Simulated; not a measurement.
## NaCuO2 under changes of volume

One of the cells (11.450 Å³/atom); the others are scaled copies at fixed shape and fractional positions:

```
CELL_PARAMETERS angstrom
3.17703 -1.37400 0.00000
3.17703 1.37400 0.00000
-3.12159 0.00000 5.24582
ATOMIC_POSITIONS crystal
Cu 0.00000 0.00000 0.00000
Na 0.50000 0.50000 0.50000
O 0.34500 0.34500 0.77000
O 0.65500 0.65500 0.23000
```

- Program: an electronic-structure code
- Functional: PBE
- Potentials or basis: built-in PAW
- Cutoff: 420 eV (not typed: the program's choice for these potentials)
- k mesh: 11 × 11 × 5
- Occupations: fermi-dirac, width 0.05 eV
- Spin: no spin polarisation

```csv
volume (Å³/atom),energy over the lowest point (meV/atom),pressure (GPa),gap on the mesh (eV),largest force (eV/Å)
10.763,33.73,11.9,0.59,0.535
10.992,19.08,8.6,0.55,0.308
11.221,?,?,?,?
11.450,2.66,3.1,0.47,0.174
11.679,0.00,0.7,0.44,0.332
11.908,0.54,-1.4,0.41,0.492
12.137,3.96,-3.3,0.38,0.642
```

What does the run at 11.221 Å³/atom give?

Energy over the lowest point 8.88 meV/atom; pressure 5.7 GPa; gap on the mesh 0.51 eV; largest force 0.135 eV/Å.

Worked out: A Birch-Murnaghan fit of order 3 (a polynomial in V^(-2/3)) to the other rows has its minimum at 11.75 Å³/atom with B0 = V·E''(V) = 111 GPa and B' = 4.6 at fixed shape and positions, which overstates the stiffness. It gives 8.88 meV/atom at 11.221 Å³/atom, against the run's 8.88, and -dE/dV = 5.7 GPa, against 5.7. A straight line through the other rows of the gap, of slope -1.76 eV per unit of ln V, gives 0.51 eV, against the run's 0.51.

Energies are extrapolated to zero smearing.

Caveats: odd divisions of the mesh miss points on the zone boundary, where band edges often lie, so the gap on the mesh can be too wide.

A mesh can miss the band edges.

Timing: 7 timed runs behind this (PBE single point; inputs of 4 atoms) needed 4.8 to 6.5 s of wall time each (median 5.2 s), on 2 threads of Arm Neoverse V1. Launch command: `dft run input.yaml --threads 2 --pin off --max-ram 5120MiB --backend cpu --events-out ev --progress --plain --runs-dir out`. The hosts were shared, so the times are rough. The program was a development build.
